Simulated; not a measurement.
# Si₂W: a jump of Cr

Computed with DFT PBE, scalar-relativistic, plane waves, PAW. Settings: 420 eV cutoff, 4×4×3 k-mesh, shifted by half a step, Gaussian smearing of 0.10 eV, no spin polarisation.

Host crystal, relaxed:

```xyz
3
Lattice="-1.6145 1.6145 3.9334 1.6145 -1.6145 3.9334 1.6145 1.6145 -3.9334" Properties=species:S:1:pos:R:3 pbc="T T T"
Si    0.0000    0.0000    2.6320
Si    0.0000    0.0000    5.2348
W     0.0000    0.0000    0.0000
```

In a supercell of 24 host sites, Cr trades places with a neighbouring W vacancy, moving 3.23 Å between the relaxed ends. Climbing-image nudged elastic band at fixed cell with images 0 (start) to 6 (end), the path measured over all atoms, converged to 0.05 eV/Å; the order of the saddle wasn't checked, and the small cell leaves errors of about a tenth of an eV.

Supercell rows in host cell vectors: -2 0 -2; 0 -2 -2; -1 -1 0. Cr was set at (0.000, 0.000, 0.000) of the host cell.

At the relaxed start Cr has 8 Si at 2.57 Å, 2 Si at 2.59 Å.

Spin-orbit coupling is left out, which matters for the bands and energies of heavy elements.

(1) What barrier does the band give, and what surrounds the atom at the top?

Results:

(1) 6.00 eV at image 3, where Cr has 4 Si at 2.30 Å, 4 Si at 2.98 Å.

Cost: 1 run of about 63 core-minutes, on Intel Xeon Processor @ 2.50GHz (Skylake/Cascade Lake) (shared hosts).